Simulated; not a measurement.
# TiO2 (Rutile): band edges up the ladder

Aim: the gap, band edges and levels at named points of TiO2 (Rutile).

Computed with an electronic-structure code (DFT PBE, scalar-relativistic, plane waves, PAW, unless a step's input says otherwise).

That is the level of the relaxation; later steps name their own.

1 further run of the same task is left out (set aside as unsound or not needed).

**What was measured.**

“Shallow Valence Band of Rutile GeO2 and P-type Doping”, 2020, arxiv:2011.08928 quotes, for a bulk crystal of TiO2 at 1.6 K: band gap 3.03 eV (direct).

How close the calculation comes is told below.

**1. Starting point**

Symmetry: P4_2/mnm, No. 136, tetragonal system. Conventional cell: a = 4.643 Å, b = 4.643 Å, c = 2.964 Å, α = 90.00°, β = 90.00°, γ = 90.00°. Around Ti (site symmetry mmm) lie 6 O at 1.96 to 2.00 Å. O (site symmetry m2m) is surrounded by 3 Ti at 1.96 to 2.00 Å.

Structure file:

```
Ti O
1.0
     4.64328    0.00000    0.00000
     0.00000    4.64328    0.00000
     0.00000    0.00000    2.96388
Ti O
2 4
Direct
  0.00000 0.00000 0.00000
  0.50000 0.50000 0.50000
  0.30513 0.30513 0.00000
  0.19487 0.80513 0.50000
  0.69487 0.69487 0.00000
  0.80513 0.19487 0.50000
```

This cell was relaxed beforehand with the same method: volume 10.65 Å³/atom, gap on the mesh 1.86 eV.

**2. Band edges over the whole zone**

File input.yaml:

```yaml
crystal:
  lattice:
    - [4.6432750052, 0.0, 0.0]
    - [0.0, 4.6432750052, 0.0]
    - [0.0, 0.0, 2.9638820283]
  atoms:
    - { symbol: Ti, position: [0.0, 0.0, 0.0] }
    - { symbol: Ti, position: [0.5, 0.5, 0.5] }
    - { symbol: O, position: [0.3051282522, 0.3051282522, 0.0] }
    - { symbol: O, position: [0.1948717478, 0.8051282522, 0.5] }
    - { symbol: O, position: [0.6948717478, 0.6948717478, 0.0] }
    - { symbol: O, position: [0.8051282522, 0.1948717478, 0.5] }
basis:
  ecutwfc: 420
kpoints:
  mp_grid: { grid: [6, 6, 10] }
  band_path: { path: [VBM, CBM], npoints: 2 }
hamiltonian:
  xc: pbe
scf:
  occupations: { method: gaussian, width: 0.02 }
output:
  forces: true
  stress: true
  eigenvalues: true
```

Run with:

```
$ dft run input.yaml --threads 2 --pin off --max-ram 5120MiB --backend cpu --events-out ev --progress --plain --runs-dir out
```

Output:

```text
Warning: RAYON_NUM_THREADS=2 ignored (pool sized by the plan → 2); use --threads N
Engine: dft, x86_64-unknown-linux-gnu
Pseudopotentials: kind: paw
Pseudopotential: Ti, paw, valence charge 12, recommended cutoff 420 eV (normal), Ti.paw
Pseudopotential: O, paw, valence charge 6, recommended cutoff 420 eV (normal), O.paw
Functional definition: PBE
  parameter kappa = 0.804
  parameter beta = 0.06672455060314922
  exchange = pbe_x(kappa = kappa, mu = beta*pi^2/3)
  correlation = pbe_c(beta = beta)
Crystal: 6 atoms, lattice volume = 63.901 Å³
Basis set: ecut = 420 eV, 1241 PW (Γ), exchange–correlation on 64×64×40 points (8 copies of the dense FFT grid, shifted against one another)
Bands: 30, of which v1, the nominal top of the filled ones, is band 24 counted from 1 (23 counted from 0)
Symmetry: 16 space group operations
Space group: P42/mnm (ITA 136), of the structure as read, at distance tolerance 4.0e-5 Å
k-points: 60 of 360
Non-local potential: Ti, projectors of the file, l = 0: 3, l = 1: 2, l = 2: 3, l = 3: 1
Non-local potential: O, projectors of the file, l = 0: 2, l = 1: 2, l = 2: 1
PAW form: soft (Blöchl's): semilocal exchange-correlation on the pseudo side does not see the compensation charge
PAW one-centre angular grid: Ti, 590 points (default); XC on 64 Gauss nodes
PAW one-centre angular grid: O, 110 points (default); XC on 64 Gauss nodes
Initial density: superposition of atomic densities (neutral atoms: chi_scale 0, normalization atom), corrected by the library's trained network
Initial wavefunctions: pseudopotential atomic-orbital guess
Functional: x = pbe(κ = 0.804, μ = 0.2195149727645171), c = pbe(β = 0.06672455060314922)
SCF iter   1: F=—  HF=-7277.304123 eV  |F-HF|=—  |Δ(HF+E_count)|=         —  Δρ=2.29e-3  dr2=2.21e-3  ethr=1.77e-3  ⟨swp⟩=5.6  Hψ=7350  notcnv=0
preconditioner: auto → Resta (q_TF=auto, 2.601 Å⁻¹)  ε∞=9.0  [insulator: Δε(μ)=1.837 eV  Ē_g=9.289 eV  σ=0.020 eV  W_gap=1.00  n_scr=18 (ndim 8)  ℏωp=26.3 eV  f_vac=0.021  D(μ)=0.00/eV (n_scr^D=0)  ε∞_Penn≈9.0]
SCF iter   2: F=—  HF=-7277.304813 eV  |F-HF|=—  |Δ(HF+E_count)|=   6.90e-4  Δρ=1.41e-3  dr2=7.17e-4  ethr=4.60e-6  ⟨swp⟩=2.6  Hψ=3669  notcnv=0  defer=91
SCF iter   3: F=—  HF=-7277.304995 eV  |F-HF|=—  |Δ(HF+E_count)|=   1.82e-4  Δρ=6.82e-4  dr2=1.50e-4  ethr=1.49e-6  ⟨swp⟩=2.0  Hψ=2692  notcnv=0  defer=91
SCF iter   4: F=—  HF=-7277.305171 eV  |F-HF|=—  |Δ(HF+E_count)|=   1.76e-4  Δρ=2.44e-4  dr2=2.51e-5  ethr=3.12e-7  ⟨swp⟩=2.6  Hψ=2843  notcnv=0  defer=91
SCF iter   5: F=—  HF=-7277.305223 eV  |F-HF|=—  |Δ(HF+E_count)|=   5.23e-5  Δρ=4.84e-5  dr2=1.50e-6  ethr=5.23e-8  ⟨swp⟩=2.0  Hψ=2473  notcnv=0  defer=91
SCF iter   6: F=-7277.305224 eV  HF=-7277.305224 eV  |F-HF|=3.16e-8  |Δ(HF+E_count)|=   7.57e-7  Δρ=8.32e-6  dr2=7.05e-8  ethr=2.08e-10  ⟨swp⟩=6.1  Hψ=8184  notcnv=0
SCF 1 converged in 6 iterations: F = -7277.305224 eV  dr2 = 7.05e-8
NSCF: frozen V_eff on 40 k-points
NSCF: frozen V_eff on 40 k-points
NSCF: frozen V_eff on 40 k-points
NSCF: frozen V_eff on 40 k-points
NSCF: frozen V_eff on 20 k-points
NSCF: frozen V_eff on 18 k-points
NSCF: frozen V_eff on 10 k-points
NSCF: frozen V_eff on 5 k-points
NSCF: frozen V_eff on 5 k-points
NSCF: frozen V_eff on 5 k-points
NSCF: frozen V_eff on 3 k-points
SCF converged after 6 iterations
Free energy (F): -7277.305224 eV
Harris-Foulkes:  -7277.305224 eV  (|F-HF|=3.16e-8)
Internal energy: -7277.305224 eV  (E = F + TS)
E sigma→0 (E₀):  -7277.305224 eV
Fermi energy:    9.691196 eV
--- Per-component energies (eV) ---
  E_band       = -406.869293
  E_kinetic    = 1244.040290
  E_local      = -3130.408101  (includes V_loc(G=0)·N_el)
  E_nonlocal   = 196.262378
  E_hartree    = 1190.695185
  E_xc         = -492.100573
  E_vxc        = -623.173008  (∫ρ·V_xc dr)
  E_paw        = -2721.454301  (= ΣΔE_a)
  E_vpaw       = -474.981314  (= ΣTr[D̂ρ^β])
  E_aug_tail   = 0.010243  (compensation charges beyond the density's cutoff)
  E_ewald      = -3564.350345
  E_smearing   = -0.000000  (= −TS)
  E_closure    = 0.000000  (closes the sum)
  Σ components = -7277.305224   (vs F -7277.305224, Δ=0.00e0)
--- Forces (eV/Å), atoms counted from 1 ---
  atom   1  Ti     0.00000000    -0.00000000     0.00000000
  atom   2  Ti     0.00000000     0.00000000     0.00000000
  atom   3  O      0.00005289     0.00005289     0.00000000
  atom   4  O     -0.00005289     0.00005289     0.00000000
  atom   5  O     -0.00005289    -0.00005289     0.00000000
  atom   6  O      0.00005289    -0.00005289     0.00000000
  max |Σ_I F_I| component: 1.52e-18 eV/Å
--- Stress (GPa, compression-positive) ---
        0.016530       0.000000       0.000000
        0.000000       0.016530       0.000000
        0.000000       0.000000       0.001769
  P = ⅓ Tr σ = 0.0116 GPa (0.116 kbar)
--- Band table (eV; the first three rows and the last of 60) ---
  k-point 0: bands = ["-48.1378", "-48.1230", "-24.4355", "-24.4355", "-24.2843", "-24.2843", "-24.2429", "-24.2125", "-9.3141", "-8.1843", "-7.4966", "-7.4966", "3.1222", "3.5573", "4.0269", "5.0559", "5.0559", "6.2578", "6.2578", "6.8792", "8.1003", "8.3345", "8.3345", "8.7614", "10.6210", "10.9057", "11.1740", "11.2499", "11.2499", "13.0013"]
  k-point 1: bands = ["-48.1337", "-48.1196", "-24.4248", "-24.4248", "-24.2847", "-24.2822", "-24.2822", "-24.2564", "-9.2121", "-8.1259", "-7.5437", "-7.5437", "3.2669", "3.6668", "4.1404", "4.9293", "4.9293", "6.4737", "6.4737", "6.5729", "7.6809", "8.1376", "8.1376", "8.7242", "10.8694", "11.0030", "11.1017", "11.3743", "11.3743", "13.1547"]
  k-point 2: bands = ["-48.1229", "-48.1109", "-24.3961", "-24.3961", "-24.3928", "-24.3699", "-24.2776", "-24.2776", "-8.9335", "-7.9820", "-7.6667", "-7.6667", "3.6617", "3.9559", "4.4755", "4.7774", "4.7774", "5.8890", "6.8131", "6.8591", "6.8591", "7.6346", "7.6346", "8.5435", "10.9797", "11.1898", "11.3359", "11.6764", "11.6764", "12.9292"]
  k-point 59: bands = ["-48.0911", "-48.0911", "-24.6610", "-24.6610", "-24.3011", "-24.3011", "-24.2873", "-24.2873", "-8.0710", "-8.0710", "-7.7862", "-7.7862", "4.2019", "4.2019", "4.3035", "4.3035", "5.3276", "5.3276", "6.0561", "6.0561", "7.5536", "7.5536", "8.0953", "8.0953", "11.3172", "11.3172", "11.9311", "11.9311", "11.9664", "11.9664"]
```

Wall time 31 s (2 threads of Intel Xeon at 2.50GHz (Skylake/Cascade Lake), shared host); peak memory 0.41 GiB.

**3. Levels with PBE on the hybrid's mesh**

Edit input.yaml of step 2 so:

```diff
@@ -15,4 +15,12 @@
 kpoints:
-  mp_grid: { grid: [6, 6, 10] }
-  band_path: { path: [VBM, CBM], npoints: 2 }
+  mp_grid: { grid: [4, 4, 6] }
+  band_path:
+    path:
+      - [0.0, 0.0, 0.0]
+      - [0.0, 0.5, 0.0]
+      - [0.5, 0.5, 0.0]
+      - [0.0, 0.0, 0.5]
+      - [0.0, 0.5, 0.5]
+      - [0.5, 0.5, 0.5]
+    npoints: 1
 hamiltonian:
@@ -21,2 +29,3 @@
   occupations: { method: gaussian, width: 0.02 }
+  n_extra_bands: 6
 output:
```

Run with:

```
$ dft run input.yaml --threads 2 --pin off --max-ram 5120MiB --backend cpu --events-out ev --progress --plain --runs-dir out
```

Output:

```text
Warning: RAYON_NUM_THREADS=2 ignored (pool sized by the plan → 2); use --threads N
scf.n_extra_bands = 6 over 24 filled bands (N_el = 48.0): the run solves 30 bands
[... 9 set-up lines as earlier in the session ...]
Crystal: 6 atoms, lattice volume = 63.901 Å³
Basis set: ecut = 420 eV, 1241 PW (Γ), exchange–correlation on 64×64×40 points (8 copies of the dense FFT grid, shifted against one another)
Bands: 30, of which v1, the nominal top of the filled ones, is band 24 counted from 1 (23 counted from 0)
[... 2 set-up lines as earlier in the session ...]
k-points: 24 of 96
[... 8 set-up lines as earlier in the session ...]
SCF iter   1: F=—  HF=-7277.302734 eV  |F-HF|=—  |Δ(HF+E_count)|=         —  Δρ=2.26e-3  dr2=2.09e-3  ethr=1.77e-3  ⟨swp⟩=5.6  Hψ=2933  notcnv=0
preconditioner: auto → Resta (q_TF=auto, 2.601 Å⁻¹)  ε∞=9.0  [insulator: Δε(μ)=1.837 eV  Ē_g=9.289 eV  σ=0.020 eV  W_gap=1.00  n_scr=18 (ndim 8)  ℏωp=26.3 eV  f_vac=0.021  D(μ)=0.00/eV (n_scr^D=0)  ε∞_Penn≈9.0]
SCF iter   2: F=—  HF=-7277.303445 eV  |F-HF|=—  |Δ(HF+E_count)|=   7.12e-4  Δρ=1.39e-3  dr2=6.82e-4  ethr=4.36e-6  ⟨swp⟩=2.6  Hψ=1481  notcnv=0  defer=36
SCF iter   3: F=—  HF=-7277.303647 eV  |F-HF|=—  |Δ(HF+E_count)|=   2.02e-4  Δρ=6.76e-4  dr2=1.52e-4  ethr=1.42e-6  ⟨swp⟩=2.0  Hψ=1076  notcnv=0  defer=36
SCF iter   4: F=—  HF=-7277.303808 eV  |F-HF|=—  |Δ(HF+E_count)|=   1.61e-4  Δρ=2.84e-4  dr2=3.25e-5  ethr=3.17e-7  ⟨swp⟩=2.6  Hψ=1054  notcnv=0  defer=36
SCF iter   5: F=—  HF=-7277.303862 eV  |F-HF|=—  |Δ(HF+E_count)|=   5.39e-5  Δρ=6.29e-5  dr2=2.31e-6  ethr=6.77e-8  ⟨swp⟩=2.1  Hψ=1015  notcnv=0  defer=36
SCF iter   6: F=-7277.303863 eV  HF=-7277.303863 eV  |F-HF|=2.64e-8  |Δ(HF+E_count)|=   1.33e-6  Δρ=8.36e-6  dr2=6.72e-8  ethr=2.08e-10  ⟨swp⟩=6.0  Hψ=3285  notcnv=0
SCF 1 converged in 6 iterations: F = -7277.303863 eV  dr2 = 6.72e-8
NSCF: frozen V_eff on 6 k-points
SCF converged after 6 iterations
Free energy (F): -7277.303863 eV
Harris-Foulkes:  -7277.303863 eV  (|F-HF|=2.64e-8)
Internal energy: -7277.303863 eV  (E = F + TS)
E sigma→0 (E₀):  -7277.303863 eV
Fermi energy:    9.691091 eV
--- Per-component energies (eV) ---
  E_band       = -406.868731
  E_kinetic    = 1244.052184
  E_local      = -3130.407697  (includes V_loc(G=0)·N_el)
  E_nonlocal   = 196.252682
  E_hartree    = 1190.694163
  E_xc         = -492.103251
  E_vxc        = -623.176407  (∫ρ·V_xc dr)
  E_paw        = -2721.451841  (= ΣΔE_a)
  E_vpaw       = -474.977928  (= ΣTr[D̂ρ^β])
  E_aug_tail   = 0.010243  (compensation charges beyond the density's cutoff)
  E_ewald      = -3564.350345
  E_smearing   = -0.000000  (= −TS)
  E_closure    = -0.000000  (closes the sum)
  Σ components = -7277.303863   (vs F -7277.303863, Δ=0.00e0)
--- Forces (eV/Å), atoms counted from 1 ---
  atom   1  Ti     0.00000000    -0.00000000     0.00000000
  atom   2  Ti     0.00000000     0.00000000     0.00000000
  atom   3  O      0.00018533     0.00018533     0.00000000
  atom   4  O     -0.00018533     0.00018533     0.00000000
  atom   5  O     -0.00018533    -0.00018533     0.00000000
  atom   6  O      0.00018533    -0.00018533     0.00000000
  max |Σ_I F_I| component: 3.90e-18 eV/Å
--- Stress (GPa, compression-positive) ---
        0.007226       0.000000       0.000000
        0.000000       0.007226       0.000000
        0.000000       0.000000       0.031616
  P = ⅓ Tr σ = 0.0154 GPa (0.154 kbar)
--- Band table (eV; the first three rows and the last of 24) ---
  k-point 0: bands = ["-48.1385", "-48.1237", "-24.4362", "-24.4362", "-24.2849", "-24.2849", "-24.2434", "-24.2130", "-9.3137", "-8.1839", "-7.4962", "-7.4962", "3.1224", "3.5575", "4.0270", "5.0561", "5.0561", "6.2581", "6.2581", "6.8796", "8.1008", "8.3349", "8.3349", "8.7618", "10.6204", "10.9054", "11.1734", "11.2494", "11.2494", "13.0009"]
  k-point 1: bands = ["-48.1277", "-48.1149", "-24.4079", "-24.4079", "-24.3523", "-24.3273", "-24.2799", "-24.2799", "-9.0418", "-8.0348", "-7.6194", "-7.6194", "3.5085", "3.8456", "4.3402", "4.8144", "4.8144", "6.1337", "6.7328", "6.7328", "7.1185", "7.8264", "7.8264", "8.6290", "11.0128", "11.1253", "11.1759", "11.5639", "11.5639", "13.0219"]
  k-point 2: bands = ["-48.1054", "-48.0980", "-24.5632", "-24.5502", "-24.3457", "-24.3457", "-24.2749", "-24.2749", "-8.4199", "-7.8644", "-7.8644", "-7.8006", "4.3098", "4.3855", "4.8415", "4.8415", "5.0797", "5.2326", "5.7334", "6.7702", "6.7702", "7.2286", "7.2286", "7.8739", "11.0674", "11.4656", "11.8851", "12.1172", "12.1172", "12.4278"]
  k-point 23: bands = ["-48.0918", "-48.0918", "-24.6615", "-24.6615", "-24.3016", "-24.3016", "-24.2882", "-24.2882", "-8.0706", "-8.0706", "-7.7858", "-7.7858", "4.2021", "4.2021", "4.3038", "4.3038", "5.3279", "5.3279", "6.0564", "6.0564", "7.5538", "7.5538", "8.0957", "8.0957", "11.3168", "11.3168", "11.9308", "11.9308", "11.9659", "11.9659"]
```

Wall time 9.1 s (2 threads of Intel Xeon at 2.50GHz (Skylake/Cascade Lake), shared host); peak memory 0.37 GiB.

Levels at named points, in eV from the top of the last band filled by count:

```csv
point,band 22,band 23,band 24,band 25,band 26,band 27
Γ,-0.43,-0.43,0.00,1.86,2.14,2.41
X,-1.55,-0.71,-0.71,2.50,2.50,2.97
M,-1.24,-1.03,-1.03,1.89,1.89,2.51
Z,-2.22,-1.40,-1.40,2.90,2.90,3.16
R,-1.98,-0.98,-0.98,1.90,1.90,3.18
A,-1.21,-0.67,-0.67,2.56,2.56,3.17
```

(Part 1 of 2 ends here.)
